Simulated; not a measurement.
ZrS (space group Fm-3m) relaxed with several functionals (plane waves to 420 eV, scalar-relativistic PAW, no spin-orbit coupling, symmetry kept). The database cell has 18.09 Å³/atom; its temperature or method isn't stated, so the comparison with it is no error of the functional. No moments.

| functional | conventional cell | V (Å³/atom) | against the database cell (%) | gap on mesh (eV) | largest moment (μB) |
| --- | --- | --- | --- | --- | --- |
| PBE | a = 5.229 Å, b = 5.229 Å, c = 5.229 Å, α = 90.00°, β = 90.00°, γ = 90.00° | 17.87 | -1.2 | 0.00 | 0.00 |
| PBEsol | a = 5.166 Å, b = 5.166 Å, c = 5.166 Å, α = 90.00°, β = 90.00°, γ = 90.00° | 17.23 | -4.7 | 0.00 | 0.00 |
| PBE+D3(BJ) | a = 5.168 Å, b = 5.168 Å, c = 5.168 Å, α = 90.00°, β = 90.00°, γ = 90.00° | 17.25 | -4.6 | 0.00 | 0.00 |

Time and hardware: 3 of the runs behind this (inputs of 2 atoms) took 16 to 18 s of wall time each, on one thread of Arm Neoverse V1. The hosts were shared, so the times are rough. The program was a development build.
